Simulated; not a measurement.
Point defect: B interstitial in AlN

Level of theory: DFT PBE, scalar-relativistic, plane waves, PAW. Run with 420 eV cutoff, 2×2×2 k-mesh, Gaussian smearing of 0.01 eV, collinear spin in charge 0, +2 alone.

Host crystal, relaxed:

```yaml
crystal:
  lattice:
    - [0.00000, 2.20159, 2.20159]
    - [2.20159, 0.00000, 2.20159]
    - [2.20159, 2.20159, 0.00000]
  atoms:
    - { symbol: Al, position: [0.00000, 0.00000, 0.00000] }
    - { symbol: N, position: [0.75000, 0.75000, 0.75000] }
```

Supercell of 16 atoms, rows in host cell vectors: 0 -2 2; 0 0 2; -2 0 2. Atoms relax at the host's cell, keeping the symmetry that the supercell leaves at the site. The cell is small, so energies carry finite-size errors of tenths of an eV. The host's Kohn–Sham gap is 3.31 eV. Atoms are taken from and returned to the elements' standard states. Charged cells are corrected for image charges with the computed static dielectric tensor (mean 8.7) and aligned with the host's potential at far atoms (alignment terms reach 0.79 eV; the program doubts the alignment in some charges, where it is up to 0.79 eV). No band-filling term is added, and the Fermi level counts from the host's valence band top.

Starting moments were lost in some runs.

Defect: B interstitial at (0.250, 0.250, 0.250) of the host cell.

(1) What is the formation energy of the neutral defect?

(2) Does the neutral defect carry a moment, and how do its surroundings relax?

(3) Charges +2, +1, 0 were computed. Which is stable where in the gap?

Answers

(1) 9.59 eV.

(2) It adds no moment. The nearest neighbours before are 4 Al at 1.91 Å, 6 N at 2.20 Å; after relaxation the atoms near the site are 4 Al at 1.97 Å, 6 N at 2.25 Å; the largest move is 0.06 Å.

(3) Among the charges computed the stable one is +2 at the valence band top, changing to +1 at 1.37 eV, changing to 0 at 2.43 eV. In charge +2, 0 the cell has partly filled bands: a level of the defect may be part filled, the carrier may sit in the host's bands, or levels may cross between the k points, so transitions that involve it are doubtful. Other sites of the defect weren't tried. Levels between neighbouring charges: (+2/+1) 1.37 eV, (+1/0) 2.43 eV.

Cost: 7 of the runs behind this took 0.45 to 5.3 s of wall time each (median 2.2 s), on 1 to 8 threads of Arm Neoverse V2 (where recorded). Of these: PBE single point (16 atoms), 0.45 s on 4 threads; PBE relaxation (3 runs, 17 atoms), 2.2 to 5.3 s each on 4 threads. Launch command of the longest: `dft run input.yaml --threads 4 --pin off --max-ram 8192MiB --backend cpu --events-out ev --progress --plain --runs-dir out`. The times give a sense of scale, and aren't a controlled comparison. Some machines were shared with other jobs. The program was a development build.
